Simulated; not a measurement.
## ZrN: what symmetry allows forces and stress to be

```xyz
2
Lattice="0.0171 2.3091 2.3091 2.2906 0.0014 2.3248 2.2906 2.3248 0.0014" Properties=species:S:1:pos:R:3 pbc="T T T"
Zr    0.0000    0.1798   -0.1798
N     2.2991    2.1379    2.4975
```

Method: DFT PBE, scalar-relativistic, plane waves, PAW.

Settings: cutoff 420 eV, Γ-centred mesh 14×14×14 on the computed 2-atom cell, Gaussian smearing of 0.10 eV; no spin polarisation.

This distorted cell has space group C2, with 2 operations.

Question: Without a calculation: in which directions can each atom feel a force?

Answer: A force must be left unchanged by every operation that keeps its atom in place, so it lies in the space that those operations leave fixed. Atoms that the group maps onto each other feel forces of one size.
```
atom site symmetry operations at the site equivalent to atom allowed force (Cartesian)
 Zr1              2                       2                   1  along (0.00, 0.71, -0.71)
  N2              2                       2                   2  along (0.00, 0.71, -0.71)
```

That leaves 2 independent force components of 6, tied by 1 condition that the forces sum to zero, so 1 remains. A relaxation in this cell that keeps the symmetry moves the atoms in these directions alone.

Question: And the stress tensor?

Answer: It must be invariant under the point group, which leaves 4 independent components: yy = zz, xz = xy.

Question: Do the computed values obey this?

Answer: Yes. Forces (eV/Å):
```
Zr1  0.000 -2.975  2.975
N2   0.000  2.975 -2.975
```

Stress (GPa, compression positive, xx yy zz yz xz xy): 6.61 30.99 30.99 9.41 -0.56 -0.56. The program imposes the same operations on density, forces and stress, so this confirms the analysis and is no independent test of the calculation.

Spin polarisation was left out, and a magnetic state may lie lower.

The PBE single point behind this (2 atoms in its input) took 10 s on one thread (processor not recorded). The program was a development build.
